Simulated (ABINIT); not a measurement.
Runs of ABINIT 10.8.3 (patched build) on TiRh. Symmetry: P4/mmm, No. 123, tetragonal system. The conventional cell has a = 2.988 Å, b = 2.988 Å, c = 3.350 Å, α = 90.00°, β = 90.00°, γ = 90.00°. Rh (site symmetry 4/mmm) has 8 Ti at 2.70 Å and 4 Rh at 2.99 Å as nearest neighbours. Ti (site symmetry 4/mmm) has 8 Rh at 2.70 Å and 4 Ti at 2.99 Å as nearest neighbours. 

| level | gap on the mesh (eV) | pressure (GPa) |
| --- | --- | --- |
| LDA | none | -11.5 |
| AM05 | none | -7.0 |
| SCAN | none | -4.2 |
| r2SCAN | none | (b) |
| revPBE | none | 3.4 |
| PBEsol | none | (a) |
| BLYP | none | 8.1 |
| PW91 | none | 0.5 |

Alike in all rows: task single point; potentials or basis JTH PAW PBE v2.0; no spin polarisation; cell as given; k mesh 9 × 9 × 8; cutoff (eV) 517; smearing fermi-dirac 0.05 eV.

Estimate the missing entries.

(a) -6.4; (b) -3.2.

Caveats: the PAW data sets were made with another functional, which shifts forces and pressure a little.

A k mesh can miss the band edges, and the runs leave out spin-orbit coupling on Rh.

A gap of «none» marks a metal or a gap under the smearing width.

Runs at the PBE level aren't shown here.

Time and hardware: 8 timed runs behind this (inputs of 2 atoms) took 44 s to 2.9 min of wall time each (median 54 s), on one thread of Arm Neoverse V2. Of these: LDA single point, 44 s; revPBE single point, 49 s; AM05 single point, 58 s; SCAN single point, 2.9 min. The times give a sense of scale, and aren't a controlled comparison. The hosts were shared, so the times are rough.
